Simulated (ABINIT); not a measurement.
HfS2, 3 atoms in the cell. Symmetry: P-3m1, No. 164, trigonal system. Conventional cell: a = 3.640 Å, b = 3.640 Å, c = 6.056 Å, α = 90.00°, β = 90.00°, γ = 120.00°. Around Hf (site symmetry -3m) lie 6 S at 2.54 Å. Around S (site symmetry 3m) lie 3 Hf at 2.54 Å. The cell is a database's computed one.

| Property | Result |
| --- | --- |
| Program | ABINIT 10.8.3 (patched build) |
| Task | single point |
| Functional | PBE |
| Potentials or basis | SPMS NC PBE v1.0 |
| Cutoff | 490 eV |
| k mesh | 6 × 6 × 4 |
| Occupations | fixed |
| Spin | no spin polarisation |

Potentials or basis: SPMS NC PBE v1.0.

Command:

```console
$ mpirun --bind-to none -np 8 abinit run.abi > log 2>&1
```

Hardware: 8 MPI ranks on Intel(R) Xeon(R) 6975P-C (Granite Rapids), with other jobs on the host.

**Question.** How long does it take, and how much memory?

**Answer.** It took 3.2 s on 8 MPI ranks on Intel(R) Xeon(R) 6975P-C (Granite Rapids), on a shared host, peak memory 0.48 GiB a rank. Counts: scf iterations 11, mpi ranks 8, k points 24, bands 14, plane waves 1726.
